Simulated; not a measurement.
**ZrO2: gradients before and after relaxing the atoms**

Start: a measured structure from the Crystallography Open Database (COD).

```yaml
crystal:
  lattice:
    - [5.14770, 0.00000, 0.00000]
    - [0.00000, 5.20960, 0.00000]
    - [-0.85137, 0.00000, 5.24779]
  atoms:
    - { symbol: Zr, position: [0.27530, 0.03990, 0.20910] }
    - { symbol: Zr, position: [0.72470, 0.53990, 0.29090] }
    - { symbol: Zr, position: [0.72470, 0.96010, 0.79090] }
    - { symbol: Zr, position: [0.27530, 0.46010, 0.70910] }
    - { symbol: O, position: [0.06800, 0.32900, 0.34200] }
    - { symbol: O, position: [0.93200, 0.82900, 0.15800] }
    - { symbol: O, position: [0.93200, 0.67100, 0.65800] }
    - { symbol: O, position: [0.06800, 0.17100, 0.84200] }
    - { symbol: O, position: [0.44900, 0.75990, 0.47800] }
    - { symbol: O, position: [0.55100, 0.25990, 0.02200] }
    - { symbol: O, position: [0.55100, 0.24010, 0.52200] }
    - { symbol: O, position: [0.44900, 0.74010, 0.97800] }
```

Sites (sets of like atoms) are named by element and the number of their first atom in this list.

Method: Kohn–Sham DFT, PBE, plane waves and PAW (field gradients read without the response of the frozen cores, which leaves them typically 4 to 6 % off), scalar-relativistic, 420 eV cutoff, Γ-centred 5×5×5 k-points, Fermi–Dirac smearing 0.02 eV.

The largest force at the start is 0.27 eV/Å. Relaxing the ions at fixed cell moves them by 0.047 Å at most (atom 5, O) and 0.029 Å rms.

| site | atom | moved (Å) | first shell before | first shell after | V_zz before (10²¹ V/m²) | η before |
| --- | --- | --- | --- | --- | --- | --- |
| Zr | 1 | 0.014 | 7 O at 2.04–2.26 Å | 7 O at 2.05–2.25 Å | 5.64 | 0.34 |
| O5 | 5 | 0.047 | 3 Zr at 2.04–2.18 Å | 3 Zr at 2.05–2.17 Å | 1.23 | 0.56 |
| O9 | 9 | 0.014 | 4 Zr at 2.14–2.26 Å | 4 Zr at 2.15–2.25 Å | 1.04 | 0.75 |

Question: How do the gradients change?

Answer: 

```tsv
site	atom	V_zz after	η after	change of V_zz
Zr	1	5.48	0.12	-0.16
O5	5	1.11	0.81	-0.12
O9	9	1.12	0.80	+0.08
```

The largest change of V_zz is on Zr, from 5.64 to 5.48. In per cent, |V_zz| changes by -3 on Zr, -10 to +9 on O (all sites that start above 0.5). Where |V_zz| stays above 0.1, η moves most on O5, from 0.56 to 0.81.

At this cell the principal stresses reach 5 GPa in size with PBE, which can matter for small gradients. Without spin–orbit coupling (the program notes it for Zr) the gradients can shift by some per cent, and by up to a factor of two, as the program warns.

Timing: of two timed runs behind this (inputs of 12 atoms), the shorter took 11 s of wall time and the longer 53 s, on one thread of Intel Xeon 6975P-C (Granite Rapids). Launch command: `dft run input.yaml --threads 1 --pin off --max-ram 3072MiB --backend cpu --events-out ev --progress --plain --runs-dir out`. The hosts were shared, so the times are rough. The program was a development build.
